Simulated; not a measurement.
# TiAu: the effect of functional

TiAu:

```
Au Ti
1.0
     3.31782    0.00000    0.00000
     0.00000    3.31782    0.00000
     0.00000    0.00000    3.31782
Au Ti
1 1
Cartesian
  0.0000 0.0000 0.0000
  1.6589 1.6589 1.6589
```

Measurements of this composition are mostly on another form, of space group No. 51.

The cell isn't the ideal one: volume scaled by 1.06.

Alike in all runs:

* Program: an electronic-structure code
* Task: single point
* Potentials or basis: all-electron LAPW, scalar-relativistic
* Cutoff: 234 eV (chosen from the basis error)
* Basis error allowed: 0.001 eV/atom
* k mesh: 8 × 8 × 8
* Occupations: fermi-dirac, width 0.05 eV
* Spin: no spin polarisation

Question: One run gave: pressure -11.8 GPa. Which functional did it use?
A. PBEsol
B. r2SCAN
C. LDA

Answer: A.

| functional | pressure (GPa) |
| --- | --- |
| LDA | -15.5 |
| PBEsol | -11.8 |
| r2SCAN | -9.2 |

Time and hardware: 3 timed runs behind this (inputs of 2 atoms) needed 26 to 34 s of wall time each, on one thread of Intel Xeon at 2.5 GHz (Skylake/Cascade Lake). The hosts were shared, and the program was a development build.
